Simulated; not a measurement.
**LaB2C2, a database entry at a rescaled volume**

```xyz
10
Lattice="5.4317 0.0000 0.0000 0.0000 5.4317 0.0000 0.0000 0.0000 3.9805" Properties=species:S:1:pos:R:3 pbc="T T T"
La    0.0000    0.0000    0.0000
La    2.7158    2.7158    0.0000
B     1.9625    4.6783    1.9902
B     0.7534    1.9625    1.9902
B     3.4692    0.7534    1.9902
B     4.6783    3.4692    1.9902
C     0.8696    3.5855    1.9902
C     1.8462    0.8696    1.9902
C     4.5621    1.8462    1.9902
C     3.5855    4.5621    1.9902
```

Level: PBE, no spin polarisation; 420 eV; 5×5×7 Γ-centred mesh; cold occupations (width 0.0538 eV); the program, fixed geometry.

Problem. Where is the largest force?

Solution. The largest is on C8 (and as large on other atoms): 0.09 eV/Å, components (-0.06, 0.06, 0.00). It makes 0° with the line to a nearest neighbour, B4 at 1.55 Å, pointing towards it.

Problem. Is it stable against the elements?

Solution. -0.43 eV an atom against the elements' usual phases (free molecules for gases, crystals otherwise, with no correction for O₂ or N₂), so it is bound against them; other compounds may still compete. Relaxing would lower it.

Problem. What happens at the Fermi level?

Solution. It is a metal, with about 2.1 states/eV a cell as the mean within 0.25 eV of the Fermi level, mostly La d (50 %) and B p (21 %).

Problem. Give the Bader charges.

Solution. Bader charges in e: La +1.62, B +1.55, C -2.36. In the mean La gives up most and C takes most.

Problem. Is the cell too large or too small?

Solution. The pressure is -2.1 GPa (compression positive), so with the atoms held at these fractions the cell would first shrink. The principal stresses -3.1, -3.1, -0.1 GPa differ, so its shape would change too.

Origin: a database entry at a rescaled volume. Caveats: f levels without a U or exact exchange are poorly placed.

Time and hardware: the run behind this (10 atoms in its input) took 2.3 min on one thread (processor not recorded). The program was a development build.
